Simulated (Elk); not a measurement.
**AlN: band structure with TB-mBJ**

The system is AlN.

```
CELL_PARAMETERS angstrom
0.00000 2.18399 2.18399
2.18399 0.00000 2.18399
2.18399 2.18399 0.00000
ATOMIC_POSITIONS crystal
Al 0.00000 0.00000 0.00000
N 0.25000 0.25000 0.25000
```

Measurements of this composition are mostly on another form, of space group No. 186.

| Property | Result |
| --- | --- |
| Program | Elk 11.2.3 (patched build) |
| Task | band structure |
| Functional | TB-mBJ |
| Potentials or basis | APW+lo |
| rgkmax | 8 |
| k mesh | 10 × 10 × 10 |
| Occupations | fermi-dirac, width 0.05 eV |
| Spin | no spin polarisation |
| Band path | G-X-W-K-G-L-U-W-L-K |
| Local orbitals added to the species files | ["Al d"] |
| tasks | [0, 21] |
| Muffin-tin radii | Al 1.83, N 1.5 bohr |
| gmaxvr | 14 |
| lmaxapw | 9 |
| lmaxo | 8 |
| nrmtscf | 1.5 |
| nempty | 8 |
| epsengy | 1e-05 |
| maxscl | 120 |
| mixtype | 1 |
| beta0 | 0.15 |
| metagga | yes |

```yaml
Band_gap_on_the_k_mesh: 4.84 eV, indirect (least direct gap 5.50 eV)
Band_gap_along_the_path: 4.84 eV, indirect (least direct gap 5.50 eV)
```

Levels at the corners of the path, in eV from the valence-band top:
| point | band 4 | band 5 | band 6 | band 7 | band 8 | band 9 | band 10 | band 11 |
| --- | --- | --- | --- | --- | --- | --- | --- | --- |
| Γ | -15.30 | 0.00 | 0.00 | 0.00 | 5.50 | 13.99 | 13.99 | 13.99 |
| X | -13.00 | -4.49 | -1.63 | -1.63 | 4.84 | 9.98 | 15.77 | 17.70 |
| W | -12.96 | -3.42 | -3.15 | -2.32 | 7.36 | 12.65 | 13.49 | 13.84 |
| K | -13.02 | -3.87 | -3.24 | -1.26 | 6.59 | 11.42 | 14.75 | 15.78 |
| Γ | -15.30 | 0.00 | 0.00 | 0.00 | 5.50 | 13.99 | 13.99 | 13.99 |
| L | -13.55 | -5.30 | -0.45 | -0.45 | 8.77 | 11.46 | 12.49 | 12.49 |
| U | -13.02 | -3.87 | -3.24 | -1.26 | 6.59 | 11.42 | 14.75 | 15.78 |
| W | -12.96 | -3.42 | -3.15 | -2.32 | 7.36 | 12.65 | 13.49 | 13.84 |
| L | -13.55 | -5.30 | -0.45 | -0.45 | 8.77 | 11.46 | 12.49 | 12.49 |
| K | -13.02 | -3.87 | -3.24 | -1.26 | 6.59 | 11.42 | 14.75 | 15.78 |

It took 2.1 min on 4 threads of AMD EPYC 7R43 64-Core Processor (Zen 3), on a shared host, peak memory 0.26 GiB.

Caveat: this is a model potential without an energy functional, so only levels have meaning; some core charge leaks from the spheres.
